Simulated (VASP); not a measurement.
# NiO2 (P-3m1) in VASP: further runs

One crystal, NiO2, is run at these levels: PBE; tasks: single point.

Program: VASP 6.6.1. These are calculated values, not measurements. Logs are shortened: lines on timing, memory, paths and dates and some standing lists are left out, and cuts for length are marked.

### 1 Starting point

It takes space group P-3m1 (No. 164, trigonal). The conventional cell has a = 2.799 Å, b = 2.799 Å, c = 4.618 Å, α = 90.00°, β = 90.00°, γ = 120.00°. Around Ni (site symmetry -3m) lie 6 O at 1.88 Å. O (site symmetry 3m) is surrounded by 3 Ni at 1.88 Å.

The cell comes from a database or a generator and needn't be the stable form of this composition.

### 2 Single point, PBE, collinear spin, ferromagnetic start

The input, INCAR:

```
SYSTEM = NiO2
PREC = Accurate ; ENCUT = 450
EDIFF = 1E-6 ; ISMEAR = 0
SIGMA = 0.01 ; LREAL = .FALSE.
LASPH = .TRUE. ; NELM = 100
ALGO = Normal ; ISIF = 2
LWAVE = .FALSE. ; LCHARG = .FALSE.
ISPIN = 2 ; MAGMOM = 1 0 0
LORBIT = 11 ; LMAXMIX = 4
GGA = PE ; ADDGRID = .FALSE.
```

The input, KPOINTS:

```
regular mesh
0
G
  5 5 3
  0 0 0
```

The input, POSCAR:

```
NiO2
1.0
    2.7987818650      0.0000000000      0.0000000000
   -1.3993909325      2.4238161948      0.0000000000
    0.0000000000      0.0000000000      4.6182730000
Ni O
1 2
Direct
    0.0000000000      0.0000000000      0.5000000000
    0.3333333333      0.6666666667      0.2939610000
    0.6666666667      0.3333333333      0.7060390000
```

Potentials or basis: VASP PAW PBE potentials, release 64 (Ni, O).

Run with:

```bash
cat potpaw_PBE.64/Ni/POTCAR potpaw_PBE.64/O/POTCAR > POTCAR
mpirun -np 1 vasp_std > vasp.out
```

OUTCAR:

```text
SYSTEM = NiO2
   PREC = Accurate
   ENCUT = 450
   EDIFF = 1E-6
   ISMEAR = 0
   LREAL = .FALSE.
   LASPH = .TRUE.
   NELM = 100
   ISIF = 2
   ISPIN = 2
   LORBIT = 11
   GGA = PE

 Found     12 irreducible k-points:

 Following reciprocal coordinates:
            Coordinates               Weight
  0.000000  0.000000  0.000000      1.000000
  0.200000  0.000000  0.000000      6.000000
  0.400000  0.000000  0.000000      6.000000
  0.200000  0.200000  0.000000      6.000000
  0.400000  0.200000  0.000000      6.000000
  0.000000  0.000000  0.333333      2.000000
   k-points           NKPTS =     12   k-points in BZ     NKDIM =     12   number of bands    NBANDS=     16
   number of dos      NEDOS =    301   number of ions     NIONS =      3
   total plane-waves  NPLWV =  12800
   dimension x,y,z NGX =    20 NGY =   20 NGZ =   32
   dimension x,y,z NGXF=    40 NGYF=   40 NGZF=   64
   ions per type =               1   2
   NGX,Y,Z   is equivalent  to a cutoff of  11.88, 11.88, 11.52 a.u.
   NGXF,Y,Z  is equivalent  to a cutoff of  23.76, 23.76, 23.04 a.u.
 SYSTEM =  NiO2
   PREC   = accura    normal or accurate (medium, high low for compatibility)
   ISTART =      0    job   : 0-new  1-cont  2-samecut
   ICHARG =      2    charge: 1-file 2-atom 10-const
   ISPIN  =      2    spin polarized calculation?
   LNONCOLLINEAR =      F non collinear calculations
   LSORBIT =      F    spin-orbit coupling
   LASPH  =      T    aspherical Exc in radial PAW
   ENCUT  =  450.0 eV  33.07 Ry    5.75 a.u.   4.84  4.84  7.99*2*pi/ulx,y,z
   NELM   =    100;   NELMIN=  2; NELMDL= -5     # of ELM steps
   EDIFF  = 0.1E-05   stopping-criterion for ELM
   LREAL  =      F    real-space projection
   EDIFFG = 0.1E-04   stopping-criterion for IOM
   NSW    =      0    number of steps for IOM
   IBRION =     -1    ionic relax: 0-MD 1-quasi-New 2-CG
   NFREE  =      0    steps in history (QN), initial steepest desc. (CG)
   ISIF   =      2    stress and relaxation
   ISYM   =      2    0-nonsym 1-usesym 2-fastsym
   POTIM  = 0.5000    time-step for ionic-motion
   TEBEG  =    0.0;   TEEND  =   0.0 temperature during run
   PSTRESS=    0.0 pullay stress
   NELECT =      22.0000    total number of electrons
   NUPDOWN=      -1.0000    fix difference up-down
   EMIN   =  10.00;   EMAX   =-10.00  energy-range for DOS
   EFERMI =   0.00;   METHOD = LEGACY
   ISMEAR =     0;   SIGMA  =   0.01  broadening in eV -4-tet -1-fermi 0-gaus
   EFERMI_NEDOS =   21; number of points for ismear=-14 and -15
   IALGO  =     38    algorithm
   IMIX   =      4    mixing-type and parameters
     AMIX     =   0.40;   BMIX     =  1.00
     AMIX_MAG =   1.60;   BMIX_MAG =  1.00
  volume/ion in A,a.u.               =      10.44        70.47
  Fermi-wavevector in a.u.,A,eV,Ry     =   1.455123  2.749783 28.808732  2.117382
  Thomas-Fermi vector in A             =   2.572194
   LORBIT       =     11    0 simple, 1 ext, 2 COOP (PROOUT), +10 PAW based schemes
   GGA     = PE    functional components
   LHFCALC =     F    Hartree Fock is set to
   AEXX    =    0.0000 exact exchange contribution
   IVDW    =     0    specifies the selected vdW correction
   LEPSILON=     F    determine dielectric tensor
   LRPA    =     F    only Hartree local field effects (RPA)
 spin polarized calculation
 Gauss-broadening in eV      SIGMA  =   0.01
  energy-cutoff  :      450.00
  volume of cell :       31.33
 maximum number of plane-waves:       699
 NGX is ok and might be reduce to    20
   NGX =  9   NGY =  9   NGZ = 15

 number of electron      22.0000015 magnetization       0.0007495

 number of electron      22.0000015 magnetization      -0.0000064

 Free energy of the ion-electron system (eV)
  ---------------------------------------------------
  ext. energy  EPLUGINS =         0.00000000
  ---------------------------------------------------
  free energy    TOTEN  =       -17.44822460 eV

  energy without entropy =      -17.44822460  energy(sigma->0) =      -17.44822460

 E-fermi :   2.6497     XC(G=0): -10.7901

 val. band max:        2.6007077871   @ k =   0.2000   0.0000   0.3333
 cond. band min:       3.8773086725   @ k =   0.2000   0.0000   0.3333
 fundamental gap:      1.2766008855
 Fermi energy:         2.6496847090

 spin component 1

 k-point     1 :       0.0000    0.0000    0.0000
  band No.  band energies     occupation
      1     -16.8490      1.00000
      2     -14.4458      1.00000
      3      -3.0388      1.00000
      4      -2.7128      1.00000
      5      -2.7128      1.00000
      6       0.5416      1.00000
[... 91 lines left out ...]
      3      -2.7058      1.00000
      4      -2.7058      1.00000
      5      -2.5508      1.00000
      6       0.5396      1.00000
[... 8 lines left out ...]
     15      13.4457      0.00000
     16      17.1661      0.00000

 [... further k-points ...]

 spin component 2

 k-point     1 :       0.0000    0.0000    0.0000
  band No.  band energies     occupation
      1     -16.8490      1.00000
      2     -14.4458      1.00000
      3      -3.0387      1.00000
      4      -2.7128      1.00000
      5      -2.7128      1.00000
      6       0.5418      1.00000
[... 91 lines left out ...]
      3      -2.7058      1.00000
      4      -2.7058      1.00000
      5      -2.5508      1.00000
      6       0.5398      1.00000
[... 8 lines left out ...]
     15      13.4457      0.00000
     16      17.1662      0.00000

 [... further k-points ...]

------------------------ aborting loop because EDIFF is reached ----------------------------------------

  FORCE on cell =-STRESS in cart. coord.  units (eV):
  Direction    XX          YY          ZZ          XY          YZ          ZX
  --------------------------------------------------------------------------------------
  -------------------------------------------------------------------------------------
  Total        0.5840432      0.5840432     -0.0441062      0.0000000      0.0000000     -0.0000000
  in kB       29.8680723     29.8680723     -2.2555999      0.0000000      0.0000000     -0.0000000
  external PRESSURE =      19.1601816 kB  Pullay stress =       0.0000000 kB

 VOLUME and BASIS-vectors are now :
 -----------------------------------------------------------------------------
  energy-cutoff  :      450.00
  volume of cell :       31.33
      direct lattice vectors                 reciprocal lattice vectors
     2.798781865  0.000000000  0.000000000     0.357298299  0.206286269  0.000000000
    -1.399390933  2.423816195  0.000000000     0.000000000  0.412572538  0.000000000
     0.000000000  0.000000000  4.618273000     0.000000000  0.000000000  0.216531158

 POSITION                                       TOTAL-FORCE (eV/Angst)
 -----------------------------------------------------------------------------------
      0.00000      0.00000      2.30914        -0.000000      0.000000      0.000000
     -0.00000      1.61588      1.35759         0.000000      0.000000     -0.016066
      1.39939      0.80794      3.26068        -0.000000      0.000000      0.016066
 -----------------------------------------------------------------------------------
    total drift:                                0.000000     -0.000000      0.000000

  FREE ENERGIE OF THE ION-ELECTRON SYSTEM (eV)
  ---------------------------------------------------
  free  energy   TOTEN  =       -17.4482246040 eV

  energy  without entropy=      -17.4482246040  energy(sigma->0) =      -17.44822460

 total charge

# of ion       s       p       d       tot
------------------------------------------
    1        0.505   0.800   8.203   9.507
    2        1.604   3.327   0.000   4.931
    3        1.604   3.327   0.000   4.931
--------------------------------------------------
tot          3.712   7.453   8.203  19.369

 magnetization (x)

# of ion       s       p       d       tot
------------------------------------------
    1        0.000   0.000   0.000   0.000
    2       -0.000  -0.000   0.000  -0.000
    3       -0.000  -0.000   0.000  -0.000
--------------------------------------------------
tot         -0.000  -0.000   0.000  -0.000
```

OSZICAR:

```text
N       E                     dE             d eps       ncg     rms          rms(c)
DAV:   1     0.148457837209E+03    0.14846E+03   -0.10717E+04   768   0.145E+03
DAV:   2    -0.133941385947E+02   -0.16185E+03   -0.15318E+03   864   0.322E+02
DAV:   3    -0.250677970132E+02   -0.11674E+02   -0.11603E+02   888   0.103E+02
DAV:   4    -0.252024887543E+02   -0.13469E+00   -0.13466E+00   944   0.119E+01
DAV:   5    -0.252048556541E+02   -0.23669E-02   -0.23665E-02   952   0.142E+00    0.286E+01
DAV:   6    -0.315737239089E+02   -0.63689E+01   -0.66610E+01   936   0.192E+02    0.474E+01
DAV:   7    -0.173989035089E+02    0.14175E+02   -0.23002E+01   872   0.121E+02    0.666E+00
DAV:   8    -0.174752141155E+02   -0.76311E-01   -0.25635E+00  1088   0.269E+01    0.372E+00
DAV:   9    -0.174922898506E+02   -0.17076E-01   -0.36952E-01  1096   0.188E+01    0.222E+00
DAV:  10    -0.174494281863E+02    0.42862E-01   -0.71051E-02   896   0.877E+00    0.430E-01
DAV:  11    -0.174492856890E+02    0.14250E-03   -0.19002E-02  1032   0.379E+00    0.373E-01
DAV:  12    -0.174481869929E+02    0.10987E-02   -0.44060E-03  1000   0.208E+00    0.719E-02
DAV:  13    -0.174482254429E+02   -0.38450E-04   -0.58167E-04   976   0.259E-01    0.389E-02
DAV:  14    -0.174482280022E+02   -0.25593E-05   -0.76537E-05  1064   0.134E-01    0.199E-02
DAV:  15    -0.174482241742E+02    0.38280E-05   -0.14391E-05  1176   0.111E-01    0.605E-03
DAV:  16    -0.174482246040E+02   -0.42987E-06   -0.33100E-06   784   0.279E-02
   1 F= -.17448225E+02 E0= -.17448225E+02  d E =-.166122E-13  mag=    -0.0000
```

stdout:

```text
POSCAR found type information on POSCAR NiO
 POSCAR found :  2 types and       3 ions
 scaLAPACK will be used
 LDA part: xc-table for (Slater+PW92), standard interpolation
 POSCAR, INCAR and KPOINTS ok, starting setup
 FFT: planning ... GRIDC
 FFT: planning ... GRID_SOFT
 FFT: planning ... GRID
 WAVECAR not read
 entering main loop
```

Run time: 21 s. Hardware: 1 thread of Intel Xeon Platinum 8375C at 2.90GHz (Ice Lake), shared host; peak memory 0.14 GiB.

The run converged, but some of its settings lie outside the range that counts as converged, so its numbers aren't taken as properties of the crystal.

Results:

```
Free energy                                           : -17.4482 eV
Largest force                                         : 0.016 eV/Å
Band gap on the k mesh                                : 1.28 eV, direct
Net moment                                            : 0.00 μB per cell
Valence electrons inside the program's atomic spheres : Ni 9.51; O 4.93
```

Caveat: the k mesh is coarse (spacing up to 0.52 Å⁻¹), so the values aren't converged; the cutoff is under 1.25 times the usual one of these potentials, so pressure, stress and relaxed cells hold a basis-set (Pulay) error; an odd mesh through Γ misses points on the zone boundary, where band edges often lie.

### 3 Single point, PBE, collinear spin, ferromagnetic start

INCAR is that of step 2.

KPOINTS is that of step 2.

The input, POSCAR:

```
NiO2
1.0
    2.7987818650      0.0000000000      0.0000000000
   -1.3993909325      2.4238161948      0.0000000000
    0.0000000000      0.0000000000      4.6182730000
Ni O
1 2
Direct
    0.0014960000      0.0073980000      0.4971890000
    0.3507170000      0.6562750000      0.3013340000
    0.6757800000      0.3073670000      0.7133600000
```

Potentials or basis: VASP PAW PBE potentials, release 64 (Ni, O).

Run with:

```bash
cat potpaw_PBE.64/Ni/POTCAR potpaw_PBE.64/O/POTCAR > POTCAR
mpirun -np 1 vasp_std > vasp.out
```

It took 54 s on 1 thread of Intel Xeon Platinum 8375C at 2.90GHz (Ice Lake), shared host; peak memory 0.16 GiB.

The run converged, but some of its settings lie outside the range that counts as converged, so its numbers aren't taken as properties of the crystal.

What came out:

| Item | Value |
| --- | --- |
| Free energy | -17.3087 eV |
| Largest force | 2.599 eV/Å |
| Band gap on the k mesh | 1.18 eV, direct |
| Net moment | 0.00 μB per cell |
| Valence electrons inside the program's atomic spheres | Ni 9.53; O 4.95, 4.92 |

Caveat: the k mesh is coarse (spacing up to 0.52 Å⁻¹), so the values aren't converged; the cutoff is under 1.25 times the usual one of these potentials, so pressure, stress and relaxed cells hold a basis-set (Pulay) error; an odd mesh through Γ misses points on the zone boundary, where band edges often lie.

### 4 The reference run

An earlier run on the cell as given: functional PBE; potentials or basis VASP PAW PBE potentials, release 64 (Ni, O); cutoff 520 eV; k mesh 11 × 11 × 6; occupations fermi-dirac, width 0.05 eV; collinear spin, ferromagnetic start; starting moments [1.0, 0.0, 0.0] μB.

- Pressure: 3.6 GPa
- Largest force: 0.031 eV/Å
- Band gap on the k mesh: 0.93 eV, indirect (least direct gap 1.19 eV)
- Net moment: 0.00 μB per cell
- Valence electrons inside the program's atomic spheres: Ni 9.51; O 4.92
